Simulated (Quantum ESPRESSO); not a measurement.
# ZnGeP2 (I-42d) in Quantum ESPRESSO: reference runs, part 2 of 2

Quantum ESPRESSO 7.5. Earlier steps stand in the parts before.

## (3) Single point, PBE (atoms moved at random, drawn with an rms of 0.05 Å)

The input, pw.in:

```
&CONTROL
  calculation = 'scf'
  prefix = 'pwscf'
  outdir = './tmp'
  pseudo_dir = './pseudo'
  tprnfor = .true.
  tstress = .true.
  disk_io = 'nowf'
/
&SYSTEM
  ibrav = 0
  nat = 8
  ntyp = 3
  ecutwfc = 55
  ecutrho = 440
  nbnd = 57
  occupations = 'smearing'
  smearing = 'fd'
  degauss = 0.00367493
/
&ELECTRONS
  conv_thr = 1.6d-09
  electron_maxstep = 120
  mixing_beta = 0.5
/
ATOMIC_SPECIES
Ge    72.6300 ge_pbe_v1.4.uspp.F.UPF
Zn    65.3800 Zn_pbe_v1.uspp.F.UPF
P     30.9738 P.pbe-n-rrkjus_psl.1.0.0.UPF
CELL_PARAMETERS angstrom
  -2.7300000000    2.7300000000    5.3800000000
   2.7300000000   -2.7300000000    5.3800000000
   2.7300000000    2.7300000000   -5.3800000000
ATOMIC_POSITIONS crystal
Ge     0.2491550000    0.7459230000    0.4993200000
Ge     0.5044610000    0.5007810000    0.0023710000
Zn     0.7428780000    0.2527120000    0.5075860000
Zn    -0.0054780000   -0.0056010000   -0.0050150000
P      0.1413330000    0.6242590000    0.0157390000
P      0.8729940000    0.8654770000    0.4915120000
P      0.6084730000    0.1232030000    0.9893620000
P      0.3726430000    0.3752060000    0.4998910000
K_POINTS automatic
7 7 7 0 0 0
```

Potentials or basis: SSSP 1.3 efficiency PBE.

Run with:

```console
OMP_NUM_THREADS=1 mpirun -n 2 pw.x -nk 2 -in pw.in > pw.out
```

pw.out:

```text
This program is part of the open-source Quantum ESPRESSO suite
     for quantum simulation of materials; please cite
         "P. Giannozzi et al., J. Phys.:Condens. Matter 21 395502 (2009);
         "P. Giannozzi et al., J. Phys.:Condens. Matter 29 465901 (2017);
         "P. Giannozzi et al., J. Chem. Phys. 152 154105 (2020);
     in publications or presentations arising from this work. More details at

     K-points division:     npool     =       2
     Subspace diagonalization in iterative solution of the eigenvalue problem:
     a serial algorithm will be used

     G-vector sticks info
     --------------------
     sticks:   dense  smooth     PW     G-vecs:    dense   smooth      PW
     Sum        5187    2587    747               168791    59677    9277

     Using Slab Decomposition

     bravais-lattice index     =            0
     lattice parameter (alat)  =      12.5137  a.u.
     unit-cell volume          =    1082.3411 (a.u.)^3
     number of atoms/cell      =            8
     number of atomic types    =            3
     number of electrons       =        88.00
     number of Kohn-Sham states=           57
     kinetic-energy cutoff     =      55.0000  Ry
     charge density cutoff     =     440.0000  Ry
     scf convergence threshold =      1.6E-09
     mixing beta               =       0.5000
     number of iterations used =            8  plain     mixing
     Exchange-correlation= PBE
                           (   1   4   3   4   0   0   0)
[... 79 lines left out ...]

     Smooth grid:    59677 G-vectors     FFT dimensions: (  60,  60,  60)

     Initial potential from superposition of free atoms

     starting charge      87.9973, renormalised to      88.0000
     Starting wfcs are   60 randomized atomic wfcs

     Self-consistent Calculation

     iteration #  1     ecut=    55.00 Ry     beta= 0.50
     Davidson diagonalization with overlap
     ethr =  1.00E-02,  avg # of iterations =  5.4

     Threshold (ethr) on eigenvalues was too large:
     Diagonalizing with lowered threshold

     Davidson diagonalization with overlap
     ethr =  3.72E-04,  avg # of iterations =  2.1

     total energy              =   -1406.63430655 Ry
     estimated scf accuracy    <       0.33128878 Ry
[... 64 lines left out ...]
     iteration # 11     ecut=    55.00 Ry     beta= 0.50
     Davidson diagonalization with overlap
     ethr =  4.60E-12,  avg # of iterations =  3.5

     End of self-consistent calculation

     Number of k-points >= 100: set verbosity='high' to print the bands.

     the Fermi energy is     8.2930 ev

!    total energy              =   -1406.71706412 Ry
     estimated scf accuracy    <          5.0E-10 Ry
     smearing contrib. (-TS)   =      -0.00000001 Ry
     internal energy E=F+TS    =   -1406.71706411 Ry

     The total energy is F=E-TS. E is the sum of the following terms:
     one-electron contribution =   -1216.77478369 Ry
     hartree contribution      =     651.43472940 Ry
     xc contribution           =    -218.55169127 Ry
     ewald contribution        =    -622.82531855 Ry

     convergence has been achieved in  11 iterations

     Forces acting on atoms (cartesian axes, Ry/au):

     atom    1 type  1   force =     0.00195751   -0.00201901    0.00068847
     atom    2 type  1   force =    -0.00982560   -0.00799259   -0.00804300
     atom    3 type  2   force =    -0.01217708    0.00948227    0.02050436
     atom    4 type  2   force =     0.00234552    0.00004962   -0.00679061
     atom    5 type  3   force =    -0.00230157   -0.02917163   -0.00383389
     atom    6 type  3   force =     0.01097043    0.00549542    0.00556184
     atom    7 type  3   force =     0.00210815    0.02933205    0.00517145
     atom    8 type  3   force =     0.00692265   -0.00517613   -0.01325862

     Total force =     0.056020     Total SCF correction =     0.000032

     Computing stress (Cartesian axis) and pressure

          total   stress  (Ry/bohr**3)                   (kbar)     P=       21.13
   0.00013769  -0.00000605  -0.00000113           20.26       -0.89       -0.17
  -0.00000605   0.00016347   0.00002784           -0.89       24.05        4.09
  -0.00000113   0.00002784   0.00012967           -0.17        4.09       19.07

=------------------------------------------------------------------------------=
   JOB DONE.
=------------------------------------------------------------------------------=
```

It took 20 min on 2 MPI ranks of Arm Neoverse V1, shared host; peak memory 1.9 GiB.

Results:

* Free energy: -19139.3607 eV
* Pressure: 2.1 GPa
* Largest force: 0.768 eV/Å
* Band gap on the k mesh: 1.17 eV, indirect (least direct gap 1.34 eV)

Forces on the atoms (eV/Å):
```
Ge   0.050 -0.052  0.018
Ge  -0.253 -0.205 -0.207
Zn  -0.313  0.244  0.527
Zn   0.060  0.001 -0.175
P   -0.059 -0.750 -0.099
P    0.282  0.141  0.143
P    0.054  0.754  0.133
P    0.178 -0.133 -0.341
```

Stress tensor (GPa, compression positive):
```
 2.03 -0.09 -0.02
-0.09  2.40  0.41
-0.02  0.41  1.91
```

Caveat: an odd mesh through Γ misses points on the zone boundary, where band edges often lie.
